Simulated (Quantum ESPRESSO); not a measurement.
# SiO2 (I-42d) in Quantum ESPRESSO: a series of runs, part 2 of 2

Quantum ESPRESSO 7.5.

## Step 10: Band structure, LDA

pw.in

```
&CONTROL
  calculation = 'scf'
  prefix = 'pwscf'
  outdir = './tmp'
  pseudo_dir = './pseudo'
  tprnfor = .true.
  tstress = .true.
  disk_io = 'low'
/
&SYSTEM
  ibrav = 0
  celldm(1) = 8
  nat = 6
  ntyp = 2
  ecutwfc = 45
  ecutrho = 360
  nbnd = 24
  occupations = 'smearing'
  smearing = 'fd'
  degauss = 0.00367493
/
&ELECTRONS
  conv_thr = 1.2d-09
  electron_maxstep = 120
  mixing_beta = 0.5
/
ATOMIC_SPECIES
Si    28.0850 si_lda_v1.uspp.F.UPF
O     15.9990 o_lda_v1.2.uspp.F.UPF
CELL_PARAMETERS alat
 -0.5851750632063   0.5851750632063   0.8635271811786
  0.5851750632063  -0.5851750632063   0.8635271811786
  0.5851750632063   0.5851750632063  -0.8635271811786
ATOMIC_POSITIONS crystal
Si     0.7500000000    0.2500000000    0.5000000000
Si     0.0000000000    0.0000000000    0.0000000000
O      0.8750000000    0.0282138700    0.6532138700
O      0.7782138700    0.1250000000    0.1532138700
O      0.9717861300    0.6250000000    0.8467861300
O      0.3750000000    0.2217861300    0.3467861300
K_POINTS automatic
8 8 8 0 0 0
```

bands.in

```
&CONTROL
  calculation = 'bands'
  prefix = 'pwscf'
  outdir = './tmp'
  pseudo_dir = './pseudo'
  disk_io = 'low'
  verbosity = 'high'
/
&SYSTEM
  ibrav = 0
  celldm(1) = 8
  nat = 6
  ntyp = 2
  ecutwfc = 45
  ecutrho = 360
  nbnd = 24
  occupations = 'smearing'
  smearing = 'fd'
  degauss = 0.00367493
/
&ELECTRONS
  conv_thr = 1d-08
  electron_maxstep = 120
  mixing_beta = 0.5
  diago_full_acc = .true.
  startingwfc = 'random'
/
ATOMIC_SPECIES
Si    28.0850 si_lda_v1.uspp.F.UPF
O     15.9990 o_lda_v1.2.uspp.F.UPF
CELL_PARAMETERS alat
 -0.5851750632063   0.5851750632063   0.8635271811786
  0.5851750632063  -0.5851750632063   0.8635271811786
  0.5851750632063   0.5851750632063  -0.8635271811786
ATOMIC_POSITIONS crystal
Si     0.7500000000    0.2500000000    0.5000000000
Si     0.0000000000    0.0000000000    0.0000000000
O      0.8750000000    0.0282138700    0.6532138700
O      0.7782138700    0.1250000000    0.1532138700
O      0.9717861300    0.6250000000    0.8467861300
O      0.3750000000    0.2217861300    0.3467861300
K_POINTS crystal
60
 0.0000000000  0.0000000000  0.0000000000 1
 0.0000000000  0.0000000000  0.0714285714 1
 0.0000000000  0.0000000000  0.1428571429 1
 0.0000000000  0.0000000000  0.2142857143 1
 0.0000000000  0.0000000000  0.2857142857 1
 0.0000000000  0.0000000000  0.3571428571 1
 0.0000000000  0.0000000000  0.4285714286 1
 0.0000000000  0.0000000000  0.5000000000 1
-0.0765364556  0.0765364556  0.5000000000 1
-0.1530729112  0.1530729112  0.5000000000 1
-0.2296093669  0.2296093669  0.5000000000 1
-0.2972070251  0.2972070251  0.4324023417 1
-0.3648046834  0.3648046834  0.3648046834 1
-0.3192040980  0.3192040980  0.3192040980 1
-0.2736035126  0.2736035126  0.2736035126 1
-0.2280029271  0.2280029271  0.2280029271 1
-0.1824023417  0.1824023417  0.1824023417 1
-0.1368017563  0.1368017563  0.1368017563 1
-0.0912011709  0.0912011709  0.0912011709 1
-0.0456005854  0.0456005854  0.0456005854 1
 0.0000000000  0.0000000000  0.0000000000 1
 0.0625000000  0.0625000000 -0.0625000000 1
 0.1250000000  0.1250000000 -0.1250000000 1
 0.1875000000  0.1875000000 -0.1875000000 1
 0.2500000000  0.2500000000 -0.2500000000 1
 0.3125000000  0.3125000000 -0.3125000000 1
 0.3750000000  0.3750000000 -0.3750000000 1
 0.4375000000  0.4375000000 -0.4375000000 1
 0.5000000000  0.5000000000 -0.5000000000 1
 0.4549348945  0.5450651055 -0.4549348945 1
 0.4098697890  0.5901302110 -0.4098697890 1
 0.3648046834  0.6351953166 -0.3648046834 1
 0.2918437467  0.6081562533 -0.2918437467 1
 0.2188828101  0.5811171899 -0.2188828101 1
 0.1459218734  0.5540781266 -0.1459218734 1
 0.0729609367  0.5270390633 -0.0729609367 1
 0.0000000000  0.5000000000  0.0000000000 1
 0.0416666667  0.4583333333  0.0416666667 1
 0.0833333333  0.4166666667  0.0833333333 1
 0.1250000000  0.3750000000  0.1250000000 1
 0.1666666667  0.3333333333  0.1666666667 1
 0.2083333333  0.2916666667  0.2083333333 1
 0.2500000000  0.2500000000  0.2500000000 1
 0.2916666667  0.2916666667  0.1700651055 1
 0.3333333333  0.3333333333  0.0901302110 1
 0.3750000000  0.3750000000  0.0101953166 1
 0.4166666667  0.4166666667 -0.0697395779 1
 0.4583333333  0.4583333333 -0.1496744724 1
 0.5000000000  0.5000000000 -0.2296093669 1
 0.5000000000  0.5000000000 -0.2836874935 1
 0.5000000000  0.5000000000 -0.3377656201 1
 0.5000000000  0.5000000000 -0.3918437467 1
 0.5000000000  0.5000000000 -0.4459218734 1
 0.5000000000  0.5000000000 -0.5000000000 1
 0.0000000000  0.0000000000  0.5000000000 1
 0.0500000000  0.0500000000  0.4500000000 1
 0.1000000000  0.1000000000  0.4000000000 1
 0.1500000000  0.1500000000  0.3500000000 1
 0.2000000000  0.2000000000  0.3000000000 1
 0.2500000000  0.2500000000  0.2500000000 1
```

Potentials or basis: GBRV 1.5 LDA.

Command:

```sh
> OMP_NUM_THREADS=1 mpirun -n 2 pw.x -nk 2 -in pw.in > pw.out
> OMP_NUM_THREADS=1 mpirun -n 2 pw.x -nk 2 -in bands.in > bands.out
```

pw.out:

```text
This program is part of the open-source Quantum ESPRESSO suite
     for quantum simulation of materials; please cite
         "P. Giannozzi et al., J. Phys.:Condens. Matter 21 395502 (2009);
         "P. Giannozzi et al., J. Phys.:Condens. Matter 29 465901 (2017);
         "P. Giannozzi et al., J. Chem. Phys. 152 154105 (2020);
     in publications or presentations arising from this work. More details at

     Message from routine setup:
     using ibrav=0 with symmetry is DISCOURAGED, use correct ibrav instead

     K-points division:     npool     =       2
     Subspace diagonalization in iterative solution of the eigenvalue problem:
     a serial algorithm will be used

     G-vector sticks info
     --------------------
     sticks:   dense  smooth     PW     G-vecs:    dense   smooth      PW
     Sum        2611    1317    433                69813    24673    4781

     Using Slab Decomposition

     bravais-lattice index     =            0
     lattice parameter (alat)  =       8.0000  a.u.
     unit-cell volume          =     605.5885 (a.u.)^3
     number of atoms/cell      =            6
     number of atomic types    =            2
     number of electrons       =        32.00
     number of Kohn-Sham states=           24
     kinetic-energy cutoff     =      45.0000  Ry
     charge density cutoff     =     360.0000  Ry
     scf convergence threshold =      1.2E-09
     mixing beta               =       0.5000
     number of iterations used =            8  plain     mixing
[... 307 lines left out ...]
    -2.4522  -1.9080  -1.6689  -1.2179  -1.0869  -0.3593  -0.0629   0.2898
     8.5133   9.1200   9.8874  10.4648  11.0522  11.8356  11.9724  13.4374

          k =-0.3204 0.1068-0.2895 (  3090 PWs)   bands (ev):

   -18.0601 -17.0257 -16.3724 -16.3370  -7.8021  -5.6841  -4.7806  -4.6680
    -2.3954  -1.9480  -1.7343  -1.1718  -1.0155  -0.4510  -0.0258   0.2799
     8.2788   9.5193   9.7983  10.4973  10.9788  11.7943  12.1079  13.3526

          k =-0.2136 0.2136-0.2895 (  3086 PWs)   bands (ev):

   -18.0631 -17.0143 -16.3775 -16.3409  -7.7816  -5.7626  -4.7066  -4.6872
    -2.3268  -2.0037  -1.7919  -1.0444  -1.0025  -0.5785   0.0353   0.2547
     8.1413   9.7072   9.9143  10.3904  11.0224  11.6505  12.3070  13.4074

          k = 0.2136 0.2136 0.1448 (  3087 PWs)   bands (ev):
[... 223 lines left out ...]
   -17.5647 -17.5647 -16.3877 -16.3877  -6.6578  -6.6578  -4.5388  -4.5388
    -2.1095  -2.1095  -1.6878  -1.6878  -1.0535  -1.0535   0.1087   0.1087
     9.1141   9.1141  10.4769  10.4769  11.9394  11.9394  12.9283  12.9284

     the Fermi energy is     1.7129 ev

!    total energy              =    -149.08385788 Ry
     estimated scf accuracy    <          1.1E-10 Ry
     smearing contrib. (-TS)   =      -0.00000000 Ry
     internal energy E=F+TS    =    -149.08385788 Ry

     The total energy is F=E-TS. E is the sum of the following terms:
     one-electron contribution =     -97.79015112 Ry
     hartree contribution      =      63.73572452 Ry
     xc contribution           =     -38.14932855 Ry
     ewald contribution        =     -76.88010274 Ry

     convergence has been achieved in   9 iterations

     Forces acting on atoms (cartesian axes, Ry/au):

     atom    1 type  1   force =    -0.00000000   -0.00000000   -0.00000000
     atom    2 type  1   force =    -0.00000000   -0.00000000    0.00000000
     atom    3 type  2   force =     0.00233117    0.00000000   -0.00000000
     atom    4 type  2   force =     0.00000000    0.00233117   -0.00000000
     atom    5 type  2   force =    -0.00000000   -0.00233117   -0.00000000
     atom    6 type  2   force =    -0.00233117   -0.00000000    0.00000000

     Total force =     0.004662     Total SCF correction =     0.000002

     Computing stress (Cartesian axis) and pressure

          total   stress  (Ry/bohr**3)                   (kbar)     P=      -12.30
  -0.00008312  -0.00000000  -0.00000000          -12.23       -0.00       -0.00
  -0.00000000  -0.00008312  -0.00000000           -0.00      -12.23       -0.00
  -0.00000000  -0.00000000  -0.00008464           -0.00       -0.00      -12.45

=------------------------------------------------------------------------------=
   JOB DONE.
=------------------------------------------------------------------------------=
```

bands.out:

```text
This program is part of the open-source Quantum ESPRESSO suite
     for quantum simulation of materials; please cite
         "P. Giannozzi et al., J. Phys.:Condens. Matter 21 395502 (2009);
         "P. Giannozzi et al., J. Phys.:Condens. Matter 29 465901 (2017);
         "P. Giannozzi et al., J. Chem. Phys. 152 154105 (2020);
[... 736 lines left out ...]
   -17.5733 -17.5733 -16.3662 -16.3662  -6.8197  -6.8197  -4.5088  -4.5088
    -2.3684  -2.3684  -1.4351  -1.4351  -0.5922  -0.5922  -0.0129  -0.0129
     9.7198   9.7198   9.7563   9.7563  11.5175  11.5175  12.1681  12.1681

=------------------------------------------------------------------------------=
   JOB DONE.
=------------------------------------------------------------------------------=
```

Run time: 52 s. Hardware: 2 MPI ranks of AMD EPYC 9R45 (Zen 5), shared host; peak memory 0.44 GiB.

What came out:

- Free energy: -2028.3892 eV
- Pressure: -1.2 GPa
- Largest force: 0.060 eV/Å
- Band gap on the k mesh: 5.72 eV, direct
- Band gap along the path: 5.72 eV, direct

Forces on the atoms (eV/Å):
```
Si   0.000  0.000  0.000
Si   0.000  0.000  0.000
O    0.060  0.000  0.000
O    0.000  0.060  0.000
O    0.000 -0.060  0.000
O   -0.060  0.000  0.000
```

Levels at the corners of the path, in eV from the valence-band top:
| point | band 12 | band 13 | band 14 | band 15 | band 16 | band 17 | band 18 | band 19 | band 20 | band 21 |
| --- | --- | --- | --- | --- | --- | --- | --- | --- | --- | --- |
| Γ | -1.62 | -1.57 | -0.69 | 0.00 | 0.00 | 5.72 | 8.60 | 10.44 | 10.44 | 10.52 |
| X | -2.11 | -0.99 | -0.99 | -0.34 | -0.34 | 8.90 | 8.90 | 10.04 | 10.04 | 10.95 |
| Y | -1.95 | -1.09 | -1.09 | -0.47 | -0.47 | 9.28 | 9.28 | 9.44 | 9.44 | 10.68 |
| S | -1.57 | -1.44 | -1.13 | -0.65 | -0.27 | 8.95 | 9.12 | 9.14 | 9.93 | 10.84 |
| Γ | -1.62 | -1.57 | -0.69 | 0.00 | 0.00 | 5.72 | 8.60 | 10.44 | 10.44 | 10.52 |
| Z | -2.12 | -1.49 | -1.49 | -0.32 | -0.32 | 8.68 | 8.68 | 10.04 | 10.04 | 11.51 |
| S1 | -1.57 | -1.44 | -1.13 | -0.65 | -0.27 | 8.95 | 9.12 | 9.14 | 9.93 | 10.84 |
| N | -1.65 | -1.52 | -0.79 | -0.50 | -0.14 | 8.08 | 8.69 | 9.45 | 10.03 | 10.62 |
| P | -1.87 | -1.03 | -1.03 | -0.45 | -0.45 | 9.29 | 9.29 | 9.32 | 9.32 | 11.08 |
| Y1 | -1.95 | -1.09 | -1.09 | -0.47 | -0.47 | 9.28 | 9.28 | 9.44 | 9.44 | 10.68 |
| Z | -2.12 | -1.49 | -1.49 | -0.32 | -0.32 | 8.68 | 8.68 | 10.04 | 10.04 | 11.51 |
| X | -2.11 | -0.99 | -0.99 | -0.34 | -0.34 | 8.90 | 8.90 | 10.04 | 10.04 | 10.95 |
| P | -1.87 | -1.03 | -1.03 | -0.45 | -0.45 | 9.29 | 9.29 | 9.32 | 9.32 | 11.08 |

Expect the measured gap to be larger: semilocal functionals such as LDA lack the derivative discontinuity.
